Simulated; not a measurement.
# CrTe (P6_3/mmc): single point with PBE

Aim: the single point of CrTe with PBE.

Everything below comes from runs of the program. Logs are shortened: lines on timing, memory, paths and dates and some standing lists are left out, and cuts for length are marked.

**1. Starting point**

The structure is hexagonal, space group P6_3/mmc (No. 194). Conventional cell: a = 3.981 Å, b = 3.981 Å, c = 6.211 Å, α = 90.00°, β = 90.00°, γ = 120.00°. Around Te (site symmetry -6m2) lie 6 Cr at 2.77 Å. Around Cr (site symmetry -3m) lie 6 Te at 2.77 Å and 2 Cr at 3.11 Å.

**2. Single point, PBE, collinear spin, ferromagnetic start**

input.yaml reads:

```yaml
crystal:
  lattice:
    - [3.981, 0.0, 0.0]
    - [-1.9905, 3.4476471325, 0.0]
    - [0.0, 0.0, 6.211]
  atoms:
    - { symbol: Te, position: [0.6666666667, 0.3333333333, 0.75] }
    - { symbol: Te, position: [0.3333333333, 0.6666666667, 0.25] }
    - { symbol: Cr, position: [0.0, 0.0, 0.5], spin: 4.5 }
    - { symbol: Cr, position: [0.0, 0.0, 0.0], spin: 4.5 }
hamiltonian:
  xc: pbe
  pseudopotentials: { kind: paw }
magnetization:
  spin_polarized: true
kpoints:
  mp_grid: { grid: [8, 8, 5] }
scf:
  occupations: { method: fermi_dirac, width: 0.05 }
output:
  forces: true
  stress: true
  eigenvalues: true
```

Potentials or basis: built-in PAW.

Run with:

```
$ dft run input.yaml --threads 2 --pin off --max-ram 5120MiB --backend cpu --events-out ev --progress --plain --runs-dir out
```

Output:

```text
Warning: RAYON_NUM_THREADS=2 ignored (pool sized by the plan → 2); use --threads N
Engine: dft, x86_64-unknown-linux-gnu
Pseudopotentials: kind: paw
Pseudopotential: Te, paw, valence charge 16, recommended cutoff 420 eV (normal), Te.paw
Pseudopotential: Cr, paw, valence charge 14, recommended cutoff 420 eV (normal), Cr.paw
Functional definition: PBE
  parameter kappa = 0.804
  parameter beta = 0.06672455060314922
  exchange = pbe_x(kappa = kappa, mu = beta*pi^2/3)
  correlation = pbe_c(beta = beta)
Crystal: 4 atoms, lattice volume = 85.246 Å³
Basis set: ecut = 420 eV, 1701 PW (Γ), exchange–correlation on 54×54×90 points (8 copies of the dense FFT grid, shifted against one another)
Bands: 42, of which v1, the nominal top of the filled ones, is band 30 counted from 1 (29 counted from 0)
Symmetry: 24 space group operations
Space group: P63/mmc (ITA 194), of the structure as read, at distance tolerance 4.4e-5 Å
Magnetic group: BNS 194.263 (UNI 1493), of the structure as read, at distance tolerance 4.4e-5 Å
k-points: 30 of 320
Non-local potential: Te, projectors of the file, l = 0: 2, l = 1: 2, l = 2: 2, l = 3: 2
Non-local potential: Cr, projectors of the file, l = 0: 3, l = 1: 2, l = 2: 3, l = 3: 1
PAW form: soft (Blöchl's): semilocal exchange-correlation on the pseudo side does not see the compensation charge
PAW one-centre angular grid: Te, 590 points (default); XC on 64 Gauss nodes
PAW one-centre angular grid: Cr, 590 points (default); XC on 64 Gauss nodes
Initial density: superposition of atomic densities (chi_scale 0.1, normalization cell)
Starting moments: Σ|m| = 9 μB on 2 of 4 sites
Initial wavefunctions: pseudopotential atomic-orbital guess
Functional: x = pbe(κ = 0.804, μ = 0.2195149727645171), c = pbe(β = 0.06672455060314922)
SCF iter   1: F=—  HF=-20716.436742 eV  |F-HF|=—  |Δ(HF+E_count)|=         —  Δρ=7.25e-2 (↑7.25e-2 ↓2.00e-2)  dr2=3.98e0  dr2_m=1.39e0  M=6.700 μB ∫|m|=6.968 μB  β_m=0.30  ethr=3.10e-3  ⟨swp⟩=7.5  Hψ=10262  notcnv=0  defer=7
Mixer restart at iter 1: flushing history
preconditioner: auto → Kerker (q_TF=auto, 2.573 Å⁻¹)  [metal: Δε(μ)=0.018 eV  Ē_g=8.344 eV  σ=0.050 eV  W_gap=0.09  n_scr=22 (ndim 8)  ℏωp=19.7 eV  f_vac=0.000  D(μ)=3.24/eV (n_scr^D=22)]
[... 16 lines left out ...]
SCF converged after 12 iterations
Magnetization: 7.0934 μB (33.5467 up, 26.4533 down)
Absolute magnetization: 7.5507 μB (∫|ρ↑−ρ↓|, with the PAW one-centre terms)
Spin contamination: 0.1594 ħ² per cell (⟨S²⟩ above its minimum at these occupations)
Per-site moments (μB) at R_I (Å): [(-0.08098677499774726, 1.144181578658101), (-0.08098677499774735, 1.144181578658101), (3.325341665547259, 1.144181578658101), (3.325341665547257, 1.144181578658101)]
Free energy (F): -20715.367563 eV
Harris-Foulkes:  -20715.367563 eV  (|F-HF|=4.58e-10)
Internal energy: -20715.345640 eV  (E = F + TS)
E sigma→0 (E₀):  -20715.356602 eV
Entropy (-TS):   -0.021923 eV (-5.481 meV/atom)
Fermi energy:    13.362085 eV
--- Per-component energies (eV) ---
  E_band       = -855.040117
  E_kinetic    = 1050.692676
  E_local      = -5266.953335  (includes V_loc(G=0)·N_el)
  E_nonlocal   = -448.953580
  E_hartree    = 2814.611092
  E_xc         = -526.485189
  E_vxc        = -562.760043  (∫ρ·V_xc dr)
  E_paw        = -11726.675978  (= ΣΔE_a)
  E_vpaw       = -1256.287846  (= ΣTr[D̂ρ^β])
  E_aug_tail   = 0.000357  (compensation charges beyond the density's cutoff)
  E_ewald      = -6611.581683
  E_smearing   = -0.021923  (= −TS)
  E_closure    = 0.000000  (closes the sum)
  Σ components = -20715.367563   (vs F -20715.367563, Δ=0.00e0)
--- Forces (eV/Å), atoms counted from 1 ---
  atom   1  Te     0.00000000     0.00000000     0.00000000
  atom   2  Te     0.00000000    -0.00000000    -0.00000000
  atom   3  Cr    -0.00000000     0.00000000     0.00000000
  atom   4  Cr     0.00000000    -0.00000000    -0.00000000
  max |Σ_I F_I| component: 3.47e-18 eV/Å
--- Stress (GPa, compression-positive) ---
        4.638317       0.000000      -0.000000
       -0.000000       4.638317       0.000000
       -0.000000       0.000000       2.105866
  P = ⅓ Tr σ = 3.7942 GPa (37.942 kbar)
--- Band table (eV; the first three rows and the last of 60) ---
  k-point 0 ↑: bands = ["-59.5515", "-59.5464", "-30.9786", "-30.9786", "-30.9722", "-30.9722", "-30.9278", "-30.8607", "-24.1633", "-24.1633", "-24.1575", "-24.1575", "-24.1553", "-24.1553", "-24.1551", "-24.1551", "-24.1453", "-24.1434", "-0.3433", "1.5455", "6.3820", "9.2314", "9.2314", "10.5287", "11.1317", "11.1317", "11.3628", "11.3628", "12.1831", "12.1831", "12.3091", "12.3091", "12.9236", "13.2079", "15.3858", "15.3858", "15.8149", "16.5631", "18.3232", "18.3232", "20.7145", "20.7145"]
  k-point 1 ↑: bands = ["-59.5510", "-59.5469", "-30.9779", "-30.9779", "-30.9728", "-30.9728", "-30.9214", "-30.8672", "-24.1625", "-24.1625", "-24.1574", "-24.1574", "-24.1558", "-24.1558", "-24.1555", "-24.1555", "-24.1451", "-24.1436", "-0.2172", "1.2665", "6.8865", "9.3489", "9.3489", "10.4311", "10.9204", "10.9204", "11.1967", "11.1967", "11.8604", "11.8604", "12.2732", "12.9126", "13.0661", "13.0661", "15.2270", "15.2270", "16.1499", "17.2609", "18.3970", "18.3970", "20.0071", "20.0071"]
  k-point 2 ↑: bands = ["-59.5497", "-59.5481", "-30.9763", "-30.9763", "-30.9744", "-30.9744", "-30.9047", "-30.8840", "-24.1605", "-24.1605", "-24.1581", "-24.1581", "-24.1566", "-24.1566", "-24.1560", "-24.1560", "-24.1446", "-24.1440", "0.1462", "0.6905", "8.1077", "9.5551", "9.6942", "9.6942", "10.2417", "10.2417", "11.3748", "11.3748", "11.6167", "11.6167", "11.9113", "12.3337", "13.9742", "13.9742", "14.7425", "14.7425", "16.9104", "17.6680", "18.6511", "18.6511", "19.1718", "19.1718"]
  k-point 29 ↓: bands = ["-56.1704", "-56.1687", "-27.6451", "-27.6213", "-27.6146", "-27.6137", "-27.6112", "-27.6107", "-24.1755", "-24.1736", "-24.1732", "-24.1730", "-24.1718", "-24.1709", "-24.1706", "-24.1700", "-24.1629", "-24.1627", "1.5134", "1.5612", "7.5791", "7.8098", "8.4688", "8.9209", "10.4276", "10.5307", "14.0457", "14.2463", "14.5166", "14.7347", "14.9797", "15.0739", "15.3522", "15.4991", "16.6300", "16.7312", "17.9518", "18.3907", "18.7443", "19.9946", "20.8122", "21.0630"]
```

Run time: 14 s. Hardware: 2 threads of Intel Xeon at 2.70GHz, shared host; peak memory 0.52 GiB.

What came out:

* Free energy: -20715.3676 eV
* Pressure: 3.8 GPa
* Band gap on the k mesh: none (metal or under the smearing width)
* Net moment: 7.09 μB per cell
* Absolute moment: 7.55 μB per cell
* Site moments: Te -0.08; Cr +3.33 μB

Stress tensor (GPa, compression positive):
```
4.64 0.00 0.00
0.00 4.64 0.00
0.00 0.00 2.11
```

Caveat: the magnetic or orbital state may not be the lowest; only a ferromagnetic start was run, and an antiferromagnetic order may lie lower in energy. Spin-orbit coupling is left out, which matters for the levels of Te.
